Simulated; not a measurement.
Runs of the program on CaS (Oldhamite). Symmetry: Fm-3m, No. 225, cubic system. Conventional cell: a = 5.686 Å, b = 5.686 Å, c = 5.686 Å, α = 90.00°, β = 90.00°, γ = 90.00°. Ca (site symmetry m-3m) has 6 S at 2.84 Å as nearest neighbours. Around S (site symmetry m-3m) lie 6 Ca at 2.84 Å.

```csv
task,level,potentials or basis,k mesh,cutoff (eV),basis error allowed,gap on the mesh (eV),pressure (GPa)
single point,PBE,all-electron PAW datasets made for the crystal,6 × 6 × 6,240,-,2.35,0.8
single point,HSE06,all-electron PAW datasets made for the crystal,6 × 6 × 6,270,-,3.40,(b)
band structure,LDA,"all-electron LAPW, scalar-relativistic",8 × 8 × 8,166,0.001 eV/atom,2.14,-3.8
band structure,r2SCAN,"all-electron LAPW, scalar-relativistic",8 × 8 × 8,167,0.001 eV/atom,2.79,0.3
single point,PBE0,all-electron PAW datasets made for the crystal,6 × 6 × 6,270,-,4.10,0.3
band structure,PBEsol,"all-electron LAPW, scalar-relativistic",8 × 8 × 8,167,0.001 eV/atom,(a),-1.6
```

Alike in all rows: no spin polarisation; cell as given; smearing fermi-dirac 0.05 eV.

Task: Fill in the values left out.

Result: (a) 2.23; (b) 0.4.

A k mesh can miss the band edges.

The runs don't all hold the same shells in valence.

Wall time of the runs with 2 atoms in the input: PBE single point, 2.3 s; LDA band structure, 4.8 s; PBEsol band structure, 5 s; r2SCAN band structure, 6.3 s; PBE0 single point, 67 s; HSE06 single point, 69 s. They ran on one thread of Arm Neoverse V2. Each time covers all that its run computed. The hosts were shared with other jobs. The program was a development build.
